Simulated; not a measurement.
**Varying the input for Cs$_{2}$KInCl$_{6}$**

All trials start from this input:

```yaml
crystal:
  lattice:
    - [0.0, 5.578127, 5.578127]
    - [5.578127, 0.0, 5.578127]
    - [5.578127, 5.578127, 0.0]
  atoms:
    - { symbol: K, position: [0.5, 0.5, 0.5] }
    - { symbol: Cs, position: [0.75, 0.75, 0.75] }
    - { symbol: Cs, position: [0.25, 0.25, 0.25] }
    - { symbol: In, position: [0.0, 0.0, 0.0] }
    - { symbol: Cl, position: [0.771426, 0.228574, 0.228574] }
    - { symbol: Cl, position: [0.228574, 0.228574, 0.771426] }
    - { symbol: Cl, position: [0.228574, 0.771426, 0.771426] }
    - { symbol: Cl, position: [0.228574, 0.771426, 0.228574] }
    - { symbol: Cl, position: [0.771426, 0.228574, 0.771426] }
    - { symbol: Cl, position: [0.771426, 0.771426, 0.228574] }
basis:
  ecutwfc: 420
kpoints:
  mp_grid: { grid: [2, 2, 2] }
hamiltonian:
  xc: pbe
scf:
  occupations: { method: gaussian, width: 0.1 }
output:
  forces: true
  stress: true
  eigenvalues: true
```

Command:

```bash
dft run input.yaml --threads 2 --pin off --max-ram 2662MiB --backend cpu --events-out ev --progress --plain --runs-dir out
```

The run converges in 6 SCF iterations on 3 irreducible k-points: pressure 0.02 GPa, largest force 0.003 eV/Å, gap on the sampled k-points 3.45 eV.

Settings here are deliberately varied, not converged. Each trial's input is given as a difference from the reference's; energies are extrapolated to zero smearing where there is one, and pressure is positive in compression.

Trial 1 (volume scaled):

```diff
 crystal:
   lattice:
-    - [0.0, 5.578127, 5.578127]
-    - [5.578127, 0.0, 5.578127]
-    - [5.578127, 5.578127, 0.0]
+    - [0.0, 5.615069315, 5.615069315]
+    - [5.615069315, 0.0, 5.615069315]
+    - [5.615069315, 5.615069315, 0.0]
```

The run converges in 6 SCF iterations on 3 irreducible k-points: energy 0.87 meV per atom above the reference, pressure -0.41 GPa, largest force 0.096 eV/Å, gap on the sampled k-points 3.34 eV.

Of two timed runs behind this (PBE single point; inputs of 10 atoms), the shorter took 3.8 s of wall time and the longer 4 s, on 2 threads (processor not recorded). The program was a development build.
